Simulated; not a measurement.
Mg3ZnO4 (Pm-3m), random displacements

Theory: DFT PBEsol, scalar-relativistic, plane waves, PAW. Settings: plane waves to 420 eV, k-mesh 6×6×6 (Γ-centred), Gaussian smearing 0.05 eV. No spin polarisation. Energies are free energies at this smearing, counted from the undisturbed cell; pressure is positive in compression.

The starting cell (as given, not relaxed at this level, and it needn't be the usual structure):

```
CELL_PARAMETERS angstrom
4.28008 0.00000 0.00000
0.00000 4.28008 0.00000
0.00000 0.00000 4.28008
ATOMIC_POSITIONS crystal
Mg 0.00000 0.50000 0.50000
Mg 0.50000 0.00000 0.50000
Mg 0.50000 0.50000 0.00000
Zn 0.00000 0.00000 0.00000
O 0.50000 0.00000 0.00000
O 0.50000 0.50000 0.50000
O 0.00000 0.00000 0.50000
O 0.00000 0.50000 0.00000
```

The atoms are displaced (Å, in the unstrained cell):

| atom | ux | uy | uz |
| --- | --- | --- | --- |
| Mg1 | -0.083 | 0.077 | -0.245 |
| Mg2 | 0.256 | -0.229 | 0.151 |
| Mg3 | -0.049 | 0.163 | -0.058 |
| Zn4 | -0.205 | -0.363 | -0.140 |
| O5 | -0.048 | 0.265 | 0.141 |
| O6 | 0.006 | -0.304 | 0.066 |
| O7 | 0.092 | 0.210 | 0.247 |
| O8 | 0.032 | 0.181 | -0.162 |

Strain (Voigt, engineering shear): (-0.0132, -0.0114, 0.0060, -0.0123, 0.0089, -0.0380).

Task: What are the energy change, the stress and the forces?

Result: ΔE = 578.3 meV/atom; stress (xx, yy, zz, yz, xz, xy; compression positive) (8.05, 27.38, 10.03, -2.60, -0.47, -0.62) GPa; gap on the mesh 2.09 eV.
```tsv
atom	Fx (eV/Å)	Fy	Fz
Mg1	1.37	-1.99	1.20
Mg2	-2.54	2.78	-1.06
Mg3	-0.69	-2.35	0.33
Zn4	-0.02	9.93	1.42
O5	0.81	-2.81	-0.24
O6	0.56	4.08	-0.67
O7	-0.31	-1.86	-2.34
O8	0.82	-7.78	1.36
```

Cost: of two timed runs behind this (PBEsol single point; inputs of 8 atoms), the shorter needed 5.2 s of wall time and the longer 31 s, on 2 threads (processor not recorded). Launch command: `dft run input.yaml --threads 2 --pin off --max-ram 2560MiB --backend cpu --events-out ev --progress --plain --runs-dir out`. The program was a development build.
